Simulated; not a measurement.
# Exchange couplings of BeCo

The calculation used DFT PBE, scalar-relativistic, plane waves, PAW.

```yaml
crystal:
  lattice:
    - [2.60600, 0.00000, 0.00000]
    - [0.00000, 2.60600, 0.00000]
    - [0.00000, 0.00000, 2.60600]
  atoms:
    - { symbol: Be, position: [0.00000, 0.00000, 0.00000] }
    - { symbol: Co, position: [0.50000, 0.50000, 0.50000] }
```

The plane-wave cutoff is 420 eV and the Γ-centred k-mesh is 16×16×16. The occupation rule is Fermi–Dirac smearing, 0.05 eV and the list of starting moments (μB, in atom order) is 0 3. The check for lower electronic states after the SCF is on.

The cell is taken as given, not relaxed at this level: it stands at -2.9 GPa with forces up to 0.00 eV/Å, and couplings move with the geometry.

Converged site moments (μB): Co +0.43. Site moments are spin moments in atom-centred spheres that scale with the neighbour distance. Atoms are counted from 1 in the order above. Couplings come from the magnetic force theorem on a 18×18×18 mesh, for E = −Σ J e·e over ordered pairs of unit vectors, so positive J favours parallel moments. In a metal they are rough on such a mesh. Moments this small can shrink or vanish when turned, so the model's temperatures can be far too high.

Problem. What are the nearest couplings and the ordering temperature?

Solution. The couplings:

```tsv
atom	partner	distance (Å)	J (meV)	count
Co2	Co2	2.61	1.89	6
Co2	Co2	3.69	0.23	12
Co2	Co2	4.51	0.15	8
Co2	Co2	5.21	-0.26	6
Co2	Co2	5.83	0.07	24
Co2	Co2	6.38	-0.04	24
```

With all couplings within the mesh's reach, farther shells too, the ordering temperature for classical moments is 110 K in mean field, which tends to overestimate it.

Cost: 1 run of about 9.6 core-minutes, on Arm Neoverse V2 (shared hosts).